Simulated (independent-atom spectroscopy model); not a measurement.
**Neutron scattering length density of Ta₃O₇F**

Material: Ta₃O₇F, density 8.407 g/cm³ (from a DFT-relaxed cell). Computed from tabulated neutron scattering lengths and cross sections; absorption goes as the wavelength, and magnetic scattering is left out.

Wavelength 10 Å.

* Scattering length density: 5.04 × 10⁻⁶ Å⁻²
* Critical q: 0.0159 Å⁻¹
* Absorption coefficient: 2.58 cm⁻¹
* Incoherent coefficient: 0.000231 cm⁻¹
* N × coherent cross section (no crystal structure): 0.388 cm⁻¹
* 1/e length, absorption and incoherent: 3.87 mm
* X-ray scattering length density at Cu Kα (rₑNΣf₁, Henke): 56.7 × 10⁻⁶ Å⁻²
